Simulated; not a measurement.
Wanted: the native input for a run.

* Task: single point
* Functional: HSE06
* Potentials or basis: all-electron PAW datasets made for the crystal
* Cutoff: 310 eV (chosen from the basis error)
* k mesh: 6 × 6 × 6
* Occupations: fermi-dirac, width 0.05 eV
* Spin: no spin polarisation

The system is BiO.

```
Bi O
1.0
     1.99990    1.15464    3.12233
    -1.99990    1.15464    3.12233
     0.00000   -2.30928    3.12233
Bi O
1 1
Direct
  0.00727 0.00727 0.00727
  0.26773 0.26773 0.26773
```

The cell comes from a database or a generator and needn't be the stable form of this composition.

The input as run:

input.yaml

```yaml
crystal:
  lattice:
    - [1.9998985427, 1.154641962, 3.1223286876]
    - [-1.9998985427, 1.154641962, 3.1223286876]
    - [0.0, -2.309283924, 3.1223286876]
  atoms:
    - { symbol: Bi, position: [0.007272, 0.007272, 0.007272] }
    - { symbol: O, position: [0.267728, 0.267728, 0.267728] }
kpoints:
  mp_grid: { grid: [6, 6, 6] }
scf:
  occupations: { method: fermi_dirac, width: 0.05 }
hamiltonian:
  xc: hse06
  pseudopotentials: { kind: all_electron, datasets: crystal }
output:
  forces: true
  stress: true
```

Potentials or basis: all-electron PAW datasets made for the crystal.

The run is started by

```console
$ dft run input.yaml --threads 2 --pin off --max-ram 8192MiB --backend cpu --events-out ev --progress --plain --runs-dir out
```

It gave:

The pressure is -2.6 GPa, the largest force is 0.047 eV/Å and the band gap on the k mesh is none (metal or under the smearing width).

Caveat: the k mesh is thin for a metal, which can move the energy by tens of meV per atom; spin-orbit coupling is left out, which moves the levels of the heavy elements; an odd number of electrons without spin polarisation forces a metal; a magnetic or distorted state may lie lower.

It took 4.7 min on 2 threads of Arm Neoverse V2, on a shared host, peak memory 1.1 GiB.
